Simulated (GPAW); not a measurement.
ZrO2:

```
Zr O
1.0
     5.26000    0.00000    0.00000
     0.00000    5.06800    0.00000
     0.00000    0.00000    5.07700
Zr O
4 8
Direct
  0.53000 0.73300 0.25000
  0.47000 0.26700 0.75000
  0.03000 0.26700 0.25000
  0.97000 0.73300 0.75000
  0.72900 0.46300 0.50000
  0.27100 0.53700 0.00000
  0.22900 0.53700 0.50000
  0.77100 0.46300 0.00000
  0.86100 0.93200 0.39400
  0.13900 0.06800 0.89400
  0.36100 0.06800 0.39400
  0.63900 0.93200 0.89400
```

Measurements of this composition are mostly on another form, of space group No. 14.

Base run:

* Program: GPAW 26.7.0
* Functional: PBE
* Potentials or basis: GPAW PAW data sets (gpaw-data 1.2.1)
* Cutoff: 800 eV
* Basis: pw
* k mesh: 4 × 4 × 4
* Occupations: fermi-dirac, width 0.05 eV
* Spin: no spin polarisation
* Hubbard terms: Zr d U = 5 eV

Its results: band gap on the k mesh 5.06 eV, indirect (least direct gap 5.31 eV); pressure 15.6 GPa; largest force 0.472 eV/Å.

**Question.** The run is repeated on the same cell with these changes: hubbard terms from Zr d U = 5 eV to Zr d U = 2 eV. What comes out?

**Answer.** Band gap on the k mesh 4.37 eV, indirect (least direct gap 4.50 eV); pressure 8.5 GPa; largest force 0.209 eV/Å.

A k mesh can miss the band edges.

Not every run made on this cell is shown here.

Run times: of two timed runs behind this (PBE+U single point; inputs of 12 atoms), the shorter took 7.2 min of wall time and the longer 8.7 min, on one thread of Arm Neoverse V2. The hosts were shared with other jobs.
